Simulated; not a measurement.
What DFT gives for HfSiPd

```
Hf Si Pd
1.0
     6.52564    0.00000    0.00000
     0.00000    3.84784    0.00000
     0.00000    0.00000    7.51392
Hf Si Pd
4 4 4
Direct
  0.02740 0.25000 0.18150
  0.47260 0.75000 0.68150
  0.52740 0.25000 0.31850
  0.97260 0.75000 0.81850
  0.76450 0.25000 0.63120
  0.73550 0.75000 0.13120
  0.26450 0.25000 0.86880
  0.23550 0.75000 0.36880
  0.14260 0.25000 0.55900
  0.35740 0.75000 0.05900
  0.64260 0.25000 0.94100
  0.85740 0.75000 0.44100
```

Method: PBE, no spin polarisation; PAW, plane waves to 420 eV, 5×9×5 Γ-centred mesh, fermi-dirac occupations (width 0.1 eV), atoms fixed.

**Charges.** Bader charges in e: Hf +1.51, Si -0.57, Pd -0.95. In the mean Hf gives up most and Pd takes most.
**Formation energy.** -0.93 eV an atom against the elements' usual phases (free molecules for gases, crystals otherwise, with no correction for O₂ or N₂), so it is bound against them; other compounds may still compete. Relaxing would lower it.
**Forces.** The largest is on Si5 (and as large on other atoms): 0.72 eV/Å, components (-0.50, 0.00, -0.52). It makes 117° with the line to a nearest neighbour, Pd11 at 2.46 Å.
**At the Fermi level.** It is a metal, with about 1.4 states/eV a cell as the mean within 0.25 eV of the Fermi level, mostly Hf d (59 %), Pd d (19 %) and Si p (16 %).

Origin: a database entry at a rescaled volume.

Run time: the run behind this (12 atoms in its input) took 4.2 min (wall time) on one thread (processor not recorded). The program was a development build.
